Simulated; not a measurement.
# ZnO with Cd replacing Zn — gradients around a point defect

Defect: Cd replacing Zn, neutral cell, 48 atoms; a supercell of ZnO (wurtzite type, P6_3mc) built from a structure deposited in the COD, with the ions relaxed around the defect (PBE).

```cif
data_structure
_symmetry_space_group_name_H-M 'P 1'
_symmetry_Int_Tables_number 1
_cell_length_a 6.4986
_cell_length_b 9.7479
_cell_length_c 10.4114
_cell_angle_alpha 90.000
_cell_angle_beta 90.000
_cell_angle_gamma 120.000
_cell_volume 571.18
loop_
_atom_site_label
_atom_site_type_symbol
_atom_site_fract_x
_atom_site_fract_y
_atom_site_fract_z
_atom_site_occupancy
Cd1 Cd 0.16777 0.22467 0.25117 1
Zn2 Zn 0.16641 0.22223 0.74950 1
Zn3 Zn 0.16443 0.55658 0.24999 1
Zn4 Zn 0.16483 0.55617 0.74937 1
Zn5 Zn 0.16866 0.88768 0.24991 1
Zn6 Zn 0.16556 0.88713 0.74897 1
Zn7 Zn 0.66624 0.22134 0.24990 1
Zn8 Zn 0.66838 0.22412 0.74941 1
Zn9 Zn 0.67435 0.56073 0.24936 1
Zn10 Zn 0.67014 0.55681 0.74979 1
Zn11 Zn 0.65941 0.88377 0.24884 1
Zn12 Zn 0.66451 0.88631 0.74927 1
Zn13 Zn 0.33482 0.10989 0.99447 1
Zn14 Zn 0.33563 0.10922 0.50418 1
Zn15 Zn 0.33593 0.44765 0.99411 1
Zn16 Zn 0.33737 0.44878 0.50473 1
Zn17 Zn 0.33220 0.77728 0.99950 1
Zn18 Zn 0.33264 0.77703 0.49873 1
Zn19 Zn 0.82909 0.10904 0.99475 1
Zn20 Zn 0.82764 0.10834 0.50391 1
Zn21 Zn 0.83337 0.44451 0.00054 1
Zn22 Zn 0.83261 0.44395 0.49844 1
Zn23 Zn 0.83436 0.77844 0.99984 1
Zn24 Zn 0.83387 0.77832 0.49868 1
O25 O 0.34413 0.10245 0.18284 1
O26 O 0.33396 0.11040 0.69380 1
O27 O 0.35067 0.46574 0.18282 1
O28 O 0.33506 0.44617 0.69447 1
O29 O 0.32888 0.77524 0.18909 1
O30 O 0.33278 0.77728 0.68840 1
O31 O 0.80709 0.10011 0.18323 1
O32 O 0.83112 0.10966 0.69367 1
O33 O 0.83170 0.44323 0.19118 1
O34 O 0.83338 0.44479 0.68815 1
O35 O 0.83801 0.78154 0.18992 1
O36 O 0.83351 0.77779 0.68844 1
O37 O 0.16691 0.22273 0.45994 1
O38 O 0.16645 0.22257 0.94126 1
O39 O 0.16646 0.55454 0.44022 1
O40 O 0.16412 0.55601 0.93874 1
O41 O 0.16743 0.88938 0.44026 1
O42 O 0.16549 0.88722 0.93832 1
O43 O 0.66613 0.22122 0.44032 1
O44 O 0.66870 0.22465 0.93843 1
O45 O 0.66667 0.55568 0.43970 1
O46 O 0.67079 0.55697 0.93934 1
O47 O 0.66613 0.88865 0.43947 1
O48 O 0.66422 0.88599 0.93876 1
```

Atoms are numbered from 1 in the order listed; like atoms form one site, named after its first atom.

The defect sits at fractional position (0.1678, 0.2247, 0.2512).

The numbers come from a DFT calculation (PBE, plane waves and PAW, scalar-relativistic, 420 eV cutoff, Γ-centred 3×2×2 k-points, Fermi–Dirac smearing 0.01 eV).

V_zz is the principal component of the electric field gradient with the largest magnitude, η = (V_xx − V_yy)/V_zz and C_Q = eQV_zz/h.

Moments used: Q(17O) = -25.58 mb; Q(67Zn) = 122.0 mb. A dash for C_Q marks nuclei without such a moment.

The last gradient column comes from a run on the pure host: its own cell of 4 atoms at the same lattice, PBE, 12×12×7 k-points, ions relaxed with PBE. Small differences can come from the two k-meshes. Its pressure is 5 GPa.

**Question.** What gradients do the nuclei at and around the defect feel?

**Answer.** The run is not spin-polarised.

```tsv
site	atoms alike	distance (Å)	to the next image (Å)	V_zz (10²¹ V/m²)	η	C_Q (MHz)	V_zz (η) in the pure host
Cd	1	0.00	6.50	1.23	0.47	–	Zn 0.52 (0.00)
O25	1	2.15	4.92	-1.19	0.09	0.734	-0.27 (0.00)
O31	1	2.15	4.93	-1.24	0.25	0.770	-0.27 (0.00)
O27	1	2.16	6.64	-1.03	0.43	0.635	-0.27 (0.00)
O37	1	2.17	6.85	-1.17	0.08	0.726	-0.27 (0.00)
O38	1	3.23	7.18	-0.58	0.41	0.360	-0.27 (0.00)
Zn7	1	3.24	3.26	-1.84	0.49	-5.42	0.52 (0.00)
Zn3	1	3.25	5.61	-1.21	0.82	-3.57	0.52 (0.00)
Zn16	1	3.25	7.24	-1.03	0.91	-3.03	0.52 (0.00)
Zn20	1	3.25	5.61	-1.13	0.76	-3.34	0.52 (0.00)
Zn14	1	3.26	5.60	-1.12	0.71	-3.31	0.52 (0.00)
Zn15	1	3.27	7.27	1.24	0.30	3.67	0.52 (0.00)
Zn12	1	6.14	6.17	0.39	0.19	1.14	0.52 (0.00)
O30	1	6.72	6.75	0.23	0.94	-0.139	-0.27 (0.00)
```

The nearest sites are listed, then the nearest (where missing) and the farthest of each element: 14 of 48 sites, with |V_zz| up to 1.13 on the others.

Against the pure host, among the host's own atoms, the gradient tensor moves most on Zn7 at 3.24 Å, by 1.78 along its most changed direction (V_zz from 0.52 to -1.84, now along another axis); on O30, the farthest listed (6.72 Å), it moves by 0.16. On O25, O31, O27, Zn7, Zn3, Zn16, Zn20, Zn14 and O30 the largest value lies along another axis than in the host, so the two V_zz can't be compared directly.

The impurity has 4 O at 2.15–2.17 Å; also 1 O at 3.23 Å.

The defect repeats with the cell of 48 atoms, so it feels its images. Zn7, Zn12 and O30 lie about as near to a second image as to the first, so V_zz and η there (zeros too) aren't those beside a lone defect. The shape of the repeated cell lowers the symmetry of the defect's site from 3m to 1, so η and the spread among like neighbours partly reflect the cell. Without spin–orbit coupling (the program notes it for Cd) the gradients can shift by some per cent, and by up to a factor of two as the program warns. With a gap of 0.7 eV on this mesh, small gradients can still move by 0.1 × 10²¹ V/m² or more as the k-mesh gets denser. The cell keeps the host's lattice, and with the defect in it the PBE pressure is 7 GPa. Where η is near 1 the sign of V_zz means little.

The relaxation (5 steps) took 4 min of wall time (16 min of CPU time) and 3.9 GiB at its peak, on 4 threads of Arm Neoverse V1 (aarch64; 8 cores open to the job, memory cap 8.0 GiB, no GPU), a shared host with a load of 1.0 a core.
